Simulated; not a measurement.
**¹⁰¹Ru NMR of the central transition in RuSe2**

Cell: a Materials Project structure (computed, not necessarily an observed phase), taken as it stands.

```cif
data_RuSe2
_symmetry_space_group_name_H-M 'Pa-3'
_symmetry_Int_Tables_number 205
_cell_length_a 5.9716
_cell_length_b 5.9716
_cell_length_c 5.9716
_cell_angle_alpha 90.000
_cell_angle_beta 90.000
_cell_angle_gamma 90.000
loop_
_atom_site_label
_atom_site_type_symbol
_atom_site_symmetry_multiplicity
_atom_site_Wyckoff_symbol
_atom_site_fract_x
_atom_site_fract_y
_atom_site_fract_z
Ru Ru 4 a 0.0000 0.5000 0.5000
Se Se 8 c 0.3806 0.1194 0.8806
```

One atom of each set is listed.

Level of theory: DFT, PBE, plane waves and PAW, scalar-relativistic, collinear spin, 420 eV cutoff, Γ-centred 5×5×5 k-points, Fermi–Dirac smearing 0.02 eV. Start moments as typed (μB): 2 on each Ru, none on the rest.

¹⁰¹Ru has I = 5/2 and Q = 457.0 mb (Pyykkö 2018); at 35.2 T its Larmor frequency is ν₀ = 77.3 MHz (from the bare nuclear moment; shielding lowers the observed one by a per cent or two). Only the quadrupole interaction is simulated: positions count from each site's isotropic chemical shift, and shift anisotropy, dipolar and J coupling are left out.

(1) Simulate the second-order pattern (static powder, Gaussian broadening 80 kHz) of site Ru (6 Se at 2.49 Å).

Answers

(1) The calculation gives C_Q = -63.6 MHz and η = 0.00, so ν_Q = 9.54 MHz and the centre of gravity lies at -4068 ppm (-314 kHz).

```json
{"offset (kHz)": "-1149.2", "height": "1"}
{"offset (kHz)": "-1089.8", "height": "32"}
{"offset (kHz)": "-1030.5", "height": "100"}
{"offset (kHz)": "-971.1", "height": "81"}
{"offset (kHz)": "-911.8", "height": "57"}
{"offset (kHz)": "-852.4", "height": "47"}
{"offset (kHz)": "-793.1", "height": "42"}
{"offset (kHz)": "-733.7", "height": "38"}
{"offset (kHz)": "-674.4", "height": "35"}
{"offset (kHz)": "-615.0", "height": "34"}
{"offset (kHz)": "-555.7", "height": "32"}
{"offset (kHz)": "-496.3", "height": "31"}
{"offset (kHz)": "-437.0", "height": "30"}
{"offset (kHz)": "-377.6", "height": "29"}
{"offset (kHz)": "-318.2", "height": "29"}
{"offset (kHz)": "-258.9", "height": "29"}
{"offset (kHz)": "-199.5", "height": "28"}
{"offset (kHz)": "-140.2", "height": "28"}
{"offset (kHz)": "-80.8", "height": "28"}
{"offset (kHz)": "-21.5", "height": "27"}
{"offset (kHz)": "37.9", "height": "23"}
{"offset (kHz)": "97.2", "height": "23"}
{"offset (kHz)": "156.6", "height": "24"}
{"offset (kHz)": "215.9", "height": "25"}
{"offset (kHz)": "275.3", "height": "27"}
{"offset (kHz)": "334.6", "height": "29"}
{"offset (kHz)": "394.0", "height": "33"}
{"offset (kHz)": "453.3", "height": "40"}
{"offset (kHz)": "512.7", "height": "57"}
{"offset (kHz)": "572.0", "height": "71"}
{"offset (kHz)": "631.4", "height": "23"}
{"offset (kHz)": "690.7", "height": "1"}
```

An axis of threefold or higher order runs through Ru, so V_zz lies along it and η is zero.

Without spin–orbit coupling (the program notes it for Ru) the gradients can shift by some per cent, and by up to a factor of two, as the program warns. With these PAW files V_zz is typically within 2 to 3 % of all-electron values, but misses above 10 % occur on Ru. With a gap of 0.4 eV on this mesh, the gradients can still move by some per cent as the k-mesh gets denser. The start moments die out, and the run ends without spin.

Time and hardware: the run behind this (12 atoms in its input) took 62 s on one thread of Arm Neoverse V1. Launch command: `dft run input.yaml --threads 1 --pin off --max-ram 3072MiB --backend cpu --events-out ev --progress --plain --runs-dir out`. The host was shared, and the program was a development build.
